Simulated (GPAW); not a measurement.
Crystal: NiPt.

```xyz
2
Lattice="2.7099 0.0000 0.0000 0.0000 2.7099 0.0000 0.0000 0.0000 3.5783" Properties=species:S:1:pos:R:3 pbc="T T T"
Pt    0.0000    0.0000    0.0000
Ni    1.3550    1.3550    1.7892
```

The cell comes from a database or a generator and needn't be the stable form of this composition.

- Program: GPAW 26.7.0
- Task: relaxation of cell and atoms
- Functional: PBEsol
- Dispersion: D3(BJ)+ATM
- Potentials or basis: PAW data sets generated in the run's folder for this functional
- Cutoff: 600 eV
- Basis: pw
- k mesh: 7 × 7 × 5
- Occupations: fermi-dirac, width 0.05 eV
- Spin: collinear spin, ferromagnetic start
- Starting moments: [0.0, 1.0] μB

At the start: pressure -8.8 GPa; volume 13.14 Å³/atom.

Q: Where does the relaxation end?

A: Over 8 steps the energy falls by 17.0 meV/atom and the volume is 12.67 Å³/atom (-3.5 %); space group P4/mmm (No. 123, to 0.05 Å); moment 0.93 μB per cell.

Step by step:
```csv
step,energy change (eV),largest force (eV/Å),pressure (GPa),volume (Å³)
1,0.0000,0.0000,-8.81,26.28
2,-0.0193,0.0000,-5.43,25.87
3,-0.0308,0.0000,0.80,25.24
4,-0.0312,0.0000,0.31,25.28
5,-0.0327,0.0000,-0.64,25.39
6,-0.0336,0.0000,-0.73,25.41
7,-0.0339,0.0000,-0.28,25.37
8,-0.0339,0.0000,-0.03,25.35
```

Final structure:
```
Pt Ni
1.0
     2.65319    0.00000    0.00000
     0.00000    2.65319    0.00000
     0.00000    0.00000    3.60062
Pt Ni
1 1
Direct
  0.00000 0.00000 0.00000
  0.50000 0.50000 0.50000
```

Caveat: each step starts from the last one's moments, so a moment once lost doesn't come back; the stock nickel data set gives pressures a few GPa off other programs; the real-space grid changes only in steps as the cell moves; pairwise dispersion overbinds metals, which lowers pressure and volume.

Time and hardware: the GPAW run behind this (2 atoms in its input) took 3.1 min of wall time on one thread of Intel Xeon Platinum 8375C (Ice Lake). The host was shared with other jobs.
